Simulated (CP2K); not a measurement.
# AlP (F-43m) in CP2K: further runs, part 2 of 2

CP2K 2026.2. The steps go on from the part before.

## (3) Band structure, PBE (strain_c = -0.02)

alp_bands.inp reads:

```
&GLOBAL
  PROJECT alp_bands
  RUN_TYPE ENERGY_FORCE
  PRINT_LEVEL LOW
&END GLOBAL
&FORCE_EVAL
  METHOD QS
  STRESS_TENSOR ANALYTICAL
  &DFT
    BASIS_SET_FILE_NAME BASIS_MOLOPT_UZH
    POTENTIAL_FILE_NAME POTENTIAL_UZH
    &MGRID
      CUTOFF 450
      REL_CUTOFF 60
      NGRIDS 5
    &END MGRID
    &QS
      METHOD GPW
      EPS_DEFAULT 1.0E-10
    &END QS
    &KPOINTS
      SCHEME MONKHORST-PACK 8 8 8
      GAMMA_CENTERED T
      SYMMETRY T
      SYMMETRY_BACKEND SPGLIB
    &END KPOINTS
    &SCF
      SCF_GUESS ATOMIC
      EPS_SCF 1.0E-6
      MAX_SCF 100
      ADDED_MOS 10
      CHOLESKY OFF
      EPS_EIGVAL 1.0E-7
      &DIAGONALIZATION ON
        ALGORITHM STANDARD
      &END DIAGONALIZATION
      &MIXING ON
        METHOD BROYDEN_MIXING
        ALPHA 0.4
        BETA 1.5
        NBUFFER 8
      &END MIXING
      &SMEAR ON
        METHOD FERMI_DIRAC
        ELECTRONIC_TEMPERATURE [K] 580.226
      &END SMEAR
    &END SCF
    &XC
      &XC_FUNCTIONAL
        &GGA_X_PBE
        &END GGA_X_PBE
        &GGA_C_PBE
        &END GGA_C_PBE
      &END XC_FUNCTIONAL
    &END XC
    &PRINT
      &KPOINTS ON
      &END KPOINTS
      &MULLIKEN ON
      &END MULLIKEN
      &MO ON
        ENERGIES T
        OCCUPATION_NUMBERS T
        &EACH
          QS_SCF 0
        &END EACH
        ADD_LAST NUMERIC
      &END MO
      &BAND_STRUCTURE
        FILE_NAME bands.bs
        ADDED_MOS 4
        &KPOINT_SET
          UNITS B_VECTOR
          NPOINTS 6
          SPECIAL_POINT GAMMA 0.00000000 0.00000000 0.00000000
          SPECIAL_POINT L -0.50000000 -0.50000000 -0.50000000
          SPECIAL_POINT B1 -0.75343607 -0.24656393 -0.50000000
        &END KPOINT_SET
        &KPOINT_SET
          UNITS B_VECTOR
          NPOINTS 6
          SPECIAL_POINT B -0.49312786 -0.24656393 -0.74656393
          SPECIAL_POINT Z 0.00000000 0.00000000 -0.50000000
          SPECIAL_POINT GAMMA 0.00000000 0.00000000 0.00000000
          SPECIAL_POINT X -0.75343607 -0.37671803 -0.37671803
        &END KPOINT_SET
        &KPOINT_SET
          UNITS B_VECTOR
          NPOINTS 6
          SPECIAL_POINT Q -0.62328197 -0.24656393 -0.62328197
          SPECIAL_POINT F -0.50000000 0.00000000 -0.50000000
          SPECIAL_POINT P1 -0.36984590 0.00000000 -0.62328197
          SPECIAL_POINT Z 0.00000000 0.00000000 -0.50000000
        &END KPOINT_SET
        &KPOINT_SET
          UNITS B_VECTOR
          NPOINTS 6
          SPECIAL_POINT L -0.50000000 -0.50000000 -0.50000000
          SPECIAL_POINT P -0.36984590 -0.36984590 -0.74656393
        &END KPOINT_SET
      &END BAND_STRUCTURE
    &END PRINT
  &END DFT
  &SUBSYS
    &CELL
      ABC 3.8544390642 3.8544390643 3.8032201628
      ALPHA_BETA_GAMMA 59.5534981129 59.5534981136 60.0000000005
      PERIODIC XYZ
    &END CELL
    &COORD
      SCALED
      P   0.7500000000 0.7500000000 0.7500000000
      Al  0.0000000000 0.0000000000 0.0000000000
    &END COORD
    &KIND P
      BASIS_SET TZVP-MOLOPT-PBE-GTH-q5
      POTENTIAL GTH-PBE-q5
    &END KIND
    &KIND Al
      BASIS_SET TZVP-MOLOPT-PBE-GTH-q3
      POTENTIAL GTH-PBE-q3
    &END KIND
    &PRINT
      &ATOMIC_COORDINATES ON
      &END ATOMIC_COORDINATES
      &CELL ON
      &END CELL
    &END PRINT
  &END SUBSYS
  &PRINT
    &FORCES ON
    &END FORCES
    &STRESS_TENSOR ON
    &END STRESS_TENSOR
  &END PRINT
&END FORCE_EVAL
```

Potentials or basis: POTENTIAL_UZH P GTH-PBE-q5, Al GTH-PBE-q3; TZVP-MOLOPT-PBE-GTH basis.

Run with:

```sh
$ OMP_NUM_THREADS=1 cp2k.psmp -i alp_bands.inp -o alp_bands.out
```

Hardware: 1 thread of Arm Neoverse V1, shared host.

Results (log left out):

```
Free energy             : -236.9205 eV
Pressure                : 4.8 GPa
Largest force           : 0.238 eV/Å
Band gap on the k mesh  : 1.54 eV, indirect (least direct gap 3.43 eV)
Band gap along the path : 1.54 eV, indirect (least direct gap 3.43 eV)
Mulliken charges        : P -0.57; Al +0.57 e
```

Forces on the atoms (eV/Å):
```
P    0.000  0.000  0.238
Al   0.000  0.000 -0.238
```

Stress tensor (GPa, compression positive):
```
3.42 0.00 0.00
0.00 3.42 0.00
0.00 0.00 7.47
```

Levels at the corners of the path, in eV from the valence-band top:
| point | band 1 | band 2 | band 3 | band 4 | band 5 | band 6 | band 7 | band 8 | band 9 |
| --- | --- | --- | --- | --- | --- | --- | --- | --- | --- |
| Γ | -11.71 | -0.08 | -0.08 | 0.00 | 3.43 | 4.50 | 4.50 | 4.83 | 10.25 |
| L | -10.01 | -5.71 | -0.80 | -0.79 | 2.97 | 5.00 | 5.23 | 9.71 | 12.94 |
| B1 | -9.24 | -5.04 | -3.32 | -2.95 | 4.42 | 6.11 | 6.65 | 6.94 | 11.60 |
| B | -9.24 | -5.04 | -3.32 | -2.95 | 4.42 | 6.11 | 6.65 | 6.94 | 11.60 |
| Z | -9.89 | -5.70 | -0.91 | -0.91 | 2.75 | 5.00 | 5.00 | 9.68 | 13.10 |
| Γ | -11.71 | -0.08 | -0.08 | 0.00 | 3.43 | 4.50 | 4.50 | 4.83 | 10.25 |
| X | -9.34 | -5.17 | -3.57 | -1.77 | 2.53 | 5.20 | 9.00 | 9.38 | 9.99 |
| Q | -9.34 | -5.17 | -3.57 | -1.77 | 2.53 | 5.20 | 9.00 | 9.38 | 9.99 |
| F | -9.29 | -5.46 | -2.27 | -2.13 | 1.54 | 2.58 | 11.29 | 11.35 | 12.99 |
| P1 | -9.31 | -5.15 | -3.57 | -1.87 | 2.43 | 5.57 | 8.87 | 9.16 | 9.89 |
| Z | -9.89 | -5.70 | -0.91 | -0.91 | 2.75 | 5.00 | 5.00 | 9.68 | 13.10 |
| L | -10.01 | -5.71 | -0.80 | -0.79 | 2.97 | 5.00 | 5.23 | 9.71 | 12.94 |
| P | -9.31 | -5.15 | -3.57 | -1.87 | 2.43 | 5.57 | 8.87 | 9.16 | 9.89 |

Caveat: Mulliken charges move with the basis; the basis of atomic orbitals isn't converged, which shifts pressures, moduli and gaps.

## (4) Band structure, PBE (strain_c = 0.02)

alp_bands.inp, as its differences from that of step 3:

```diff
@@ -75,4 +75,4 @@
           SPECIAL_POINT GAMMA 0.00000000 0.00000000 0.00000000
-          SPECIAL_POINT L -0.50000000 -0.50000000 -0.50000000
-          SPECIAL_POINT B1 -0.75343607 -0.24656393 -0.50000000
+          SPECIAL_POINT L 0.00000000 -0.50000000 0.00000000
+          SPECIAL_POINT B1 0.49352813 -0.25323593 0.24676407
         &END KPOINT_SET
@@ -81,6 +81,6 @@
           NPOINTS 6
-          SPECIAL_POINT B -0.49312786 -0.24656393 -0.74656393
-          SPECIAL_POINT Z 0.00000000 0.00000000 -0.50000000
+          SPECIAL_POINT B 0.25323593 -0.25323593 0.50000000
+          SPECIAL_POINT Z 0.00000000 0.00000000 0.50000000
           SPECIAL_POINT GAMMA 0.00000000 0.00000000 0.00000000
-          SPECIAL_POINT X -0.75343607 -0.37671803 -0.37671803
+          SPECIAL_POINT X 0.37338203 -0.37338203 0.00000000
         &END KPOINT_SET
@@ -89,6 +89,6 @@
           NPOINTS 6
-          SPECIAL_POINT Q -0.62328197 -0.24656393 -0.62328197
-          SPECIAL_POINT F -0.50000000 0.00000000 -0.50000000
-          SPECIAL_POINT P1 -0.36984590 0.00000000 -0.62328197
-          SPECIAL_POINT Z 0.00000000 0.00000000 -0.50000000
+          SPECIAL_POINT Q 0.37338203 -0.25323593 0.37338203
+          SPECIAL_POINT F 0.50000000 0.00000000 0.50000000
+          SPECIAL_POINT P1 0.37985390 0.00000000 0.62661797
+          SPECIAL_POINT Z 0.00000000 0.00000000 0.50000000
         &END KPOINT_SET
@@ -97,4 +97,4 @@
           NPOINTS 6
-          SPECIAL_POINT L -0.50000000 -0.50000000 -0.50000000
-          SPECIAL_POINT P -0.36984590 -0.36984590 -0.74656393
+          SPECIAL_POINT L 0.00000000 -0.50000000 0.00000000
+          SPECIAL_POINT P 0.00000000 -0.37985390 0.37338203
         &END KPOINT_SET
@@ -105,4 +105,4 @@
     &CELL
-      ABC 3.8544390642 3.8544390643 3.8032201628
-      ALPHA_BETA_GAMMA 59.5534981129 59.5534981136 60.0000000005
+      ABC 3.8544390642 3.8544390643 3.9060006358
+      ALPHA_BETA_GAMMA 60.4357201651 60.4357201657 60.0000000005
       PERIODIC XYZ
```

Potentials or basis: POTENTIAL_UZH P GTH-PBE-q5, Al GTH-PBE-q3; TZVP-MOLOPT-PBE-GTH basis.

Run with:

```sh
$ OMP_NUM_THREADS=1 cp2k.psmp -i alp_bands.inp -o alp_bands.out
```

alp_bands.out:

```text

 CP2K| version string:                                       CP2K version 2026.2
 CP2K| Input file name                                             alp_bands.inp

 GLOBAL| Force Environment number                                              1
 GLOBAL| Basis set file name                                    BASIS_MOLOPT_UZH
 GLOBAL| Potential file name                                       POTENTIAL_UZH
 GLOBAL| MM Potential file name                                     MM_POTENTIAL
 GLOBAL| Coordinate file name                                      __STD_INPUT__
 GLOBAL| Method name                                                        CP2K
 GLOBAL| Project name                                                  alp_bands
 GLOBAL| Run type                                                   ENERGY_FORCE
 GLOBAL| FFT library                                                       FFTW3
[... 8 lines left out ...]
 GLOBAL| CPU model name                                                  UNKNOWN

 CELL| Volume [angstrom^3]:                                            41.301776
 CELL| Vector a [angstrom]:       3.854     0.000     0.000   |a| =     3.854439
 CELL| Vector b [angstrom]:       1.927     3.338     0.000   |b| =     3.854439
 CELL| Vector c [angstrom]:       1.927     1.113     3.210   |c| =     3.906001
 CELL| Angle (b,c), alpha [degree]:                                    60.435720
 CELL| Angle (a,c), beta  [degree]:                                    60.435720
 CELL| Angle (a,b), gamma [degree]:                                    60.000000
 CELL| Numerically orthorhombic:                                              NO
 CELL| Periodicity                                                           XYZ

 CELL_REF| Volume [angstrom^3]:                                        41.301776
[... 471 lines left out ...]
 KPOINTS| Special point     2           L     0.000000    -0.500000     0.000000
 KPOINTS| Special point     3          B1     0.493528    -0.253236     0.246764
 KPOINTS| Number of k-points in set    2                                      19
 KPOINTS| In units of b-vector [2pi/Bohr]
 KPOINTS| Special point     1           B     0.253236    -0.253236     0.500000
 KPOINTS| Special point     2           Z     0.000000     0.000000     0.500000
 KPOINTS| Special point     3       GAMMA     0.000000     0.000000     0.000000
 KPOINTS| Special point     4           X     0.373382    -0.373382     0.000000
 KPOINTS| Number of k-points in set    3                                      19
 KPOINTS| In units of b-vector [2pi/Bohr]
 KPOINTS| Special point     1           Q     0.373382    -0.253236     0.373382
 KPOINTS| Special point     2           F     0.500000     0.000000     0.500000
 KPOINTS| Special point     3          P1     0.379854     0.000000     0.626618
 KPOINTS| Special point     4           Z     0.000000     0.000000     0.500000
 KPOINTS| Number of k-points in set    4                                       7
 KPOINTS| In units of b-vector [2pi/Bohr]
 KPOINTS| Special point     1           L     0.000000    -0.500000     0.000000
 KPOINTS| Special point     2           P     0.000000    -0.379854     0.373382

 ENERGY| Total FORCE_EVAL ( QS ) energy [hartree]             -8.707743889774168

 FORCES| Atomic forces [hartree/bohr]
 FORCES|   Atom     x               y               z               |f|
 FORCES|      1  3.30264510E-09  3.11795018E-08 -3.27449893E-03   3.27449893E-03
 FORCES|      2 -3.96178994E-09 -3.15584996E-08  3.27449595E-03   3.27449595E-03
 FORCES| Sum    -6.59144842E-10 -3.78997812E-10 -2.97681923E-09
 FORCES| Total atomic force                                       3.07238735E-09

 STRESS| Analytical stress tensor [bar]
 STRESS|                        x                   y                   z
 STRESS|      x        2.17559690641E+04  -1.92300689857E-03   2.28260499614E-02
 STRESS|      y       -1.92300689857E-03   2.17557738373E+04   5.67773816378E-02
 STRESS|      z        2.28260499614E-02   5.67773816378E-02  -1.18513021570E+04
 STRESS| 1/3 Trace                                             1.05534802481E+04
 STRESS| Determinant                                          -5.60943395379E+12

 STRESS| Eigenvectors and eigenvalues of the analytical stress tensor [bar]
 STRESS|                        1                   2                   3
 STRESS| Eigenvalues  -1.18513021571E+04   2.17557738184E+04   2.17559690831E+04
 STRESS|      x          -0.000000679200      0.009848683279      0.999951500543
 STRESS|      y          -0.000001689447      0.999951500541     -0.009848683280
 STRESS|      z           0.999999999998      0.000001696055      0.000000662528
```

bands.bs:

```text
# Set 1: 3 special points, 13 k-points, 18 bands
#  Special point 1          0.00000000     0.00000000     0.00000000  GAMMA
#  Special point 2          0.00000000    -0.50000000     0.00000000  L
#  Special point 3          0.49352813    -0.25323593     0.24676407  B1
#  Point 1      Spin 1:     0.00000000     0.00000000     0.00000000       0.07692308
#   Band    Energy [eV]     Occupation
       1    -7.46632986     2.00000000
[... 1031 lines left out ...]
#   Band    Energy [eV]     Occupation
       1    -5.80072873     2.00000000
       2    -1.50899218     2.00000000
       3     3.18378666     2.00000000
       4     3.19152367     2.00000000
       5     6.72332597     0.00000000
       6     8.96691298     0.00000000
[... 117 lines left out ...]
       4     2.30447075     2.00000000
       5     6.57874778     0.00000000
       6     9.16103501     0.00000000
[... 10 lines left out ...]
      17    26.51266831     0.00000000
      18    28.11577639     0.00000000
```

Results:

- Free energy: -236.9498 eV
- Pressure: 1.1 GPa
- Largest force: 0.168 eV/Å
- Band gap on the k mesh: 1.65 eV, indirect (least direct gap 3.12 eV)
- Band gap along the path: 1.65 eV, indirect (least direct gap 3.12 eV)
- Mulliken charges: P -0.57; Al +0.57 e

Forces on the atoms (eV/Å):
```
P    0.000  0.000 -0.168
Al   0.000  0.000  0.168
```

Levels at the corners of the path, in eV from the valence-band top:
```tsv
point	band 2	band 3	band 4	band 5	band 6	band 7
Γ	-0.08	0.00	0.00	3.12	4.43	4.66
L	-5.50	-0.81	-0.80	2.73	4.97	5.18
B1	-4.92	-3.15	-2.79	4.45	5.94	6.58
B	-4.92	-3.15	-2.79	4.45	5.94	6.58
Z	-5.50	-0.70	-0.70	2.95	5.18	5.18
Γ	-0.08	0.00	0.00	3.12	4.43	4.66
X	-5.01	-3.39	-1.77	2.49	5.52	8.69
Q	-5.01	-3.39	-1.77	2.49	5.52	8.69
F	-5.29	-2.16	-2.03	1.65	2.62	10.98
P1	-5.02	-3.39	-1.69	2.59	5.17	8.86
Z	-5.50	-0.70	-0.70	2.95	5.18	5.18
L	-5.50	-0.81	-0.80	2.73	4.97	5.18
P	-5.02	-3.39	-1.69	2.59	5.17	8.86
```

Caveat: Mulliken charges move with the basis; the basis of atomic orbitals isn't converged, which shifts pressures, moduli and gaps.

## (5) Summary

```tsv
cell	gap on the mesh (eV)	pressure (GPa)	largest force (eV/Å)
strain_c = 0	1.64	2.8	-
strain_c = -0.02	1.54	4.8	0.24
strain_c = 0.02	1.65	1.1	0.17
```

Alike in all rows: task band structure; level PBE; potentials or basis POTENTIAL_UZH P GTH-PBE-q5, Al GTH-PBE-q3; TZVP-MOLOPT-PBE-GTH basis; no spin polarisation; k mesh 8 × 8 × 8; smearing fermi-dirac 0.05 eV.

Caveats: the basis of atomic orbitals isn't converged, which shifts pressures, moduli and gaps.

Absolute energies hang on the potentials; compare differences alone.
